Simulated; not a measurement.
# EuNiGe3 (I4mm): a single-point run

The task is a single-point run on EuNiGe3 (I4mm). The structure is shown as the input types it.

Program: an electronic-structure code. Level of theory: DFT PBE+U, scalar-relativistic, plane waves, PAW. These are calculated values, not measurements.

## (1) The starting structure

It takes space group I4mm (No. 107, tetragonal). Conventional cell: a = 4.382 Å, b = 4.382 Å, c = 9.974 Å, α = 90.00°, β = 90.00°, γ = 90.00°. Eu (site symmetry 4mm) has 12 Ge at 3.21 to 3.34 Å and 5 Ni at 3.45 to 3.46 Å in its first shell of neighbours. Ge (site symmetry 2mm) has 2 Ni at 2.40 Å and 2 Ge at 2.74 Å in its first shell of neighbours. Ge (site symmetry 4mm) has 1 Ni at 2.36 Å in its first shell of neighbours. Ni (site symmetry 4mm) is surrounded by 5 Ge at 2.36 to 2.40 Å.

Structure file:

```
CELL_PARAMETERS angstrom
-2.19122 2.19122 4.98696
2.19122 -2.19122 4.98696
2.19122 2.19122 -4.98696
ATOMIC_POSITIONS crystal
Eu 0.99989 0.99989 0.00000
Ge 0.24770 0.74770 0.50000
Ge 0.74770 0.24770 0.50000
Ge 0.58318 0.58318 0.00000
Ni 0.34703 0.34703 0.00000
```

## (2) Input and run

input.yaml

```yaml
crystal:
  lattice:
    - [-2.1912235337, 2.1912235337, 4.986963972]
    - [2.1912235337, -2.1912235337, 4.986963972]
    - [2.1912235337, 2.1912235337, -4.986963972]
  atoms:
    - { symbol: Eu, position: [-0.000110047, -0.000110047, 0.0], spin: 7.0 }
    - { symbol: Ge, position: [0.2476972811, 0.7476972811, 0.5] }
    - { symbol: Ge, position: [0.7476972811, 0.2476972811, 0.5] }
    - { symbol: Ge, position: [0.5831832277, 0.5831832277, 0.0] }
    - { symbol: Ni, position: [0.3470332571, 0.3470332571, 0.0], spin: 0.8 }
basis:
  ecutwfc: 420
  ecutrho_ratio: 4
kpoints:
  mp_grid: { grid: [8, 8, 8] }
hamiltonian:
  xc: pbe
  hubbard: { sites: [{ species: Eu, l: f, u_eff: 6.0 }] }
scf:
  occupations: { method: gaussian, width: 0.05 }
  max_iter: 100
output:
  forces: true
  stress: true
magnetization:
  spin_polarized: true
  initial_magnetization: 7
```

Command:

```bash
dft run input.yaml --threads 4 --pin off --max-ram 7168MiB --backend cpu --events-out ev --progress --plain --runs-dir out
```

**Question.** How will this run end, and is anything wrong with its input?

The program finished normally, with warnings (filled band counts differ across k points). Convergence says nothing about whether the input makes sense.

In the input, magnetization.initial_magnetization is 7. A typed moment is only a start; here the run ends at the energy of the run without it (within 1 meV an atom), so the result stands.

No remedy is needed.

Run times: of two timed runs behind this (inputs of 5 atoms), the shorter took 53 s of wall time and the longer 2.1 min, on 4 threads of Arm Neoverse V2. The hosts were shared with other jobs. The program was a development build.
